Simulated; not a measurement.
CaMg2Bi2: settings compared

Launch command:

```bash
dft run input.yaml --threads 1 --pin off --max-ram 2560MiB --backend cpu --events-out ev --progress --plain --runs-dir out
```

The input file (plane waves):

```yaml
crystal:
  lattice:
    - [2.366611, 4.099091, 0.0]
    - [-2.366611, 4.099091, 0.0]
    - [0.0, 0.0, 7.685233]
  atoms:
    - { symbol: Mg, position: [0.3333, 0.3334, 0.6299] }
    - { symbol: Mg, position: [0.6667, 0.6666, 0.3701] }
    - { symbol: Bi, position: [0.3333, 0.3334, 0.2422] }
    - { symbol: Bi, position: [0.6667, 0.6666, 0.7578] }
    - { symbol: Ca, position: [0.0, 0.0, 0.0] }
  symmetry: { tolerance: 0.0003 }
kpoints:
  mp_grid: { grid: [5, 5, 3], shift: [0, 0, 0] }
magnetization:
  spin_polarized: false
scf:
  occupations: { method: fermi_dirac }
hamiltonian:
  pseudopotentials: { kind: paw }
  xc: pbe
basis:
  ecutwfc: 420
output:
  forces: true
  stress: true
  eigenvalues: true
relax:
  max_steps: 40
  cell: {}
```

Origin of the cell: a database entry, scaled a little.

The smearing width isn't typed, so it takes its default of 0.1 eV.

Output of this run (shortened):

```
Warning: the atoms were moved onto the symmetric positions of the space group found under crystal.symmetry.tolerance 3.0e-4 (fractional; no operation is sought that the atoms, as they stand i […]
Pseudopotentials: kind: paw
Pseudopotential: Mg, paw, valence charge 10, recommended cutoff 420 eV (normal), Mg.paw
Pseudopotential: Bi, paw, valence charge 15, recommended cutoff 420 eV (normal), Bi.paw
Pseudopotential: Ca, paw, valence charge 10, recommended cutoff 420 eV (normal), Ca.paw
Functional definition: PBE
  exchange = pbe_x(kappa = kappa, mu = beta*pi^2/3)
  correlation = pbe_c(beta = beta)
Crystal: 5 atoms, lattice volume = 149.108 Å³
Basis set: ecut = 420 eV, 2875 PW (Γ), exchange–correlation on 64×64×108 points (8 copies of the dense FFT grid, shifted against one another)
Bands: 36, of which v1, the nominal top of the filled ones, is band 30 counted from 1 (29 counted from 0)
Symmetry: 12 space group operations
[… 8 lines left out …]
Initial density: superposition of atomic densities (neutral atoms: chi_scale 0, normalization atom), corrected by the library's trained network
Functional: x = pbe(κ = 0.804, μ = 0.219515), c = pbe(β = 0.066725)
SCF iter   1: F=—  HF=-30460.290055 eV  Δρ=1.77e-3  dr2=1.07e-2
SCF iter   2: F=—  HF=-30460.289791 eV  Δρ=1.12e-3  dr2=3.84e-3
SCF iter   3: F=—  HF=-30460.289388 eV  Δρ=4.36e-4  dr2=7.23e-4
SCF iter   4: F=—  HF=-30460.289382 eV  Δρ=1.43e-4  dr2=7.81e-5
SCF iter   5: F=—  HF=-30460.289356 eV  Δρ=3.39e-5  dr2=4.80e-6
SCF iter   6: F=—  HF=-30460.289359 eV  Δρ=1.07e-5  dr2=6.22e-7
SCF iter   7: F=-30460.289359 eV  HF=-30460.289359 eV  Δρ=3.99e-6  dr2=4.42e-8
relax step   1: F+E_penalty+E_count = -30460.289359 eV  Δ(F+E_penalty+E_count) = +0.000e0 eV  max|allowed force component| = 1.441e-1 eV/Å  Δτ_max = 0.0000 Å  P = +1.259 GPa  Ω = 149.108 Å³ […]
relax step   2: F+E_penalty+E_count = -30460.309741 eV  Δ(F+E_penalty+E_count) = -2.038e-2 eV  max|allowed force component| = 8.268e-2 eV/Å  Δτ_max = 0.0373 Å  P = -0.184 GPa  Ω = 154.156 Å³ […]
relax step   3: F+E_penalty+E_count = -30460.311414 eV  Δ(F+E_penalty+E_count) = -1.672e-3 eV  max|allowed force component| = 1.294e-2 eV/Å  Δτ_max = 0.0180 Å  P = -0.046 GPa  Ω = 153.867 Å³ […]
relax step   4: F+E_penalty+E_count = -30460.311535 eV  Δ(F+E_penalty+E_count) = -1.215e-4 eV  max|allowed force component| = 3.143e-3 eV/Å  Δτ_max = 0.0029 Å  P = -0.002 GPa  Ω = 153.634 Å³ […]
relax step   5: F+E_penalty+E_count = -30460.311895 eV  Δ(F+E_penalty+E_count) = -3.596e-4 eV  max|allowed force component| = 3.145e-3 eV/Å  Δτ_max = 0.0000 Å  P = -0.003 GPa  Ω = 153.634 Å³  stress off target by 1.03e-2 GPa […]
SCF 5 converged in 5 iterations: F = -30460.311895 eV  dr2 = 3.16e-11
basis re-selected at this cell: Δ(F+E_penalty+E_count) = -3.596e-4 eV, ΔP = -0.001 GPa vs the last step (what re-selecting the basis moved, of the pressure what is left beyond the Pulay corre […]
SCF converged after 5 iterations
Free energy (F): -30460.311895 eV
Harris-Foulkes:  -30460.311895 eV  (|F-HF|=6.18e-11)
Internal energy: -30460.308289 eV  (E = F + TS)
E sigma→0 (E₀):  -30460.310092 eV
Entropy (-TS):   -0.003606 eV (-0.721 meV/atom)
Fermi energy:    7.612677 eV
--- Per-component energies (eV) ---
  E_band       = -1108.176669
  E_kinetic    = 1036.316769
  E_local      = -7463.404944  (includes V_loc(G=0)·N_el)
  E_nonlocal   = 1368.969543
  E_hartree    = 2588.960796
  E_xc         = -495.979757
  E_vxc        = -532.806525  (∫ρ·V_xc dr)
  E_paw        = -22771.603553  (= ΣΔE_a)
  E_vpaw       = -695.172511  (= ΣTr[D̂ρ^β])
  E_aug_tail   = -0.000891  (compensation charges beyond the density's cutoff)
  E_ewald      = -4723.566252
  E_smearing   = -0.003606  (= −TS)
  Σ components = -30460.311895   (vs F -30460.311895, Δ=0.00e0)
--- Forces (eV/Å), atoms counted from 1 ---
  atom   1  Mg     0.000000    -0.000000    -0.003145
  atom   2  Mg    -0.000000     0.000000     0.003145
  atom   3  Bi     0.000000    -0.000000    -0.000612
  atom   4  Bi    -0.000000     0.000000     0.000612
  atom   5  Ca    -0.000000    -0.000000     0.000000
  max |Σ_I F_I| component: 4.63e-18 eV/Å
--- Stress (GPa, compression-positive) ---
        0.000325      -0.000000      -0.000000
       -0.000000       0.000325      -0.000000
       -0.000000      -0.000000      -0.010299
  P = ⅓ Tr σ = -0.0032 GPa (-0.032 kbar)
--- Relaxed structure (4 steps of the walk, 4 accepted, 1 SCFs on fresh bases) ---
  F+E_penalty+E_count = -30460.311895 eV   max|allowed force component| = 3.145e-3 eV/Å   (the final SCF, on the basis selected at the relaxed cell)
  cell:  # Å, volume = 153.6343 Å³
    - [2.397637, 4.152829, 0.0]
    - [-2.397637, 4.152829, 0.0]
    - [0.0, 0.0, 7.714908]
  atoms:
    - { symbol: Mg, position: [0.333333, 0.333333, 0.628172] }
    - { symbol: Mg, position: [0.666667, 0.666667, 0.371828] }
    - { symbol: Bi, position: [0.333333, 0.333333, 0.239308] }
    - { symbol: Bi, position: [0.666667, 0.666667, 0.760692] }
    - { symbol: Ca, position: [0.0, 0.0, 0.0] }
```

The same input was run again with these changes:

1. `accuracy` default → high; `hamiltonian.dispersion` default → d3bj; `kpoints.mp_grid.grid` [5, 5, 3] → [2, 2, 2]
2. `scf.lower_state_search` default → light
3. `basis.ecutwfc` 420 → "350 eV"; `hamiltonian.xc` pbe → r2scan
4. `kpoints.mp_grid.grid` [5, 5, 3] → [0, 5, 3]; `scf.max_iter` default → 80

```json
{"run": "base", "end": "converged", "SCF iterations": "28", "volume (Å³/atom)": "30.73", "max force component (eV/Å)": "0.003", "moment (μB)": "–", "ΔE(σ→0) (meV/atom)": "0"}
{"run": "1", "end": "converged", "SCF iterations": "84", "volume (Å³/atom)": "28.78", "max force component (eV/Å)": "0.001", "moment (μB)": "–", "ΔE(σ→0) (meV/atom)": "–"}
{"run": "2", "end": "converged", "SCF iterations": "28", "volume (Å³/atom)": "30.73", "max force component (eV/Å)": "0.003", "moment (μB)": "–", "ΔE(σ→0) (meV/atom)": "0.00"}
{"run": "3", "end": "converged", "SCF iterations": "24", "volume (Å³/atom)": "30.11", "max force component (eV/Å)": "0.002", "moment (μB)": "–", "ΔE(σ→0) (meV/atom)": "–"}
{"run": "4", "end": "input refused", "SCF iterations": "0", "volume (Å³/atom)": "–", "max force component (eV/Å)": "–", "moment (μB)": "–", "ΔE(σ→0) (meV/atom)": "–"}
```

Energies are compared only where functional, datasets, charge and starting cell are the same.

Not properties of the system: run 1 (too coarse or loose: `kpoints.mp_grid.grid` = [2, 2, 2]), run 3 (too coarse or loose: `basis.ecutwfc` = "350 eV").

Caveats of the base run: no spin-orbit coupling, though heavy elements are present; the k mesh is coarse if the cell is a metal; the relaxation held the start's symmetry, so the end may be a saddle point.

Run 3: the cutoff lies below the datasets' advice.

The base run took 21 s on 1 thread of Arm Neoverse V1 (shared host), peak memory 0.41 GiB, from the program's own first density.
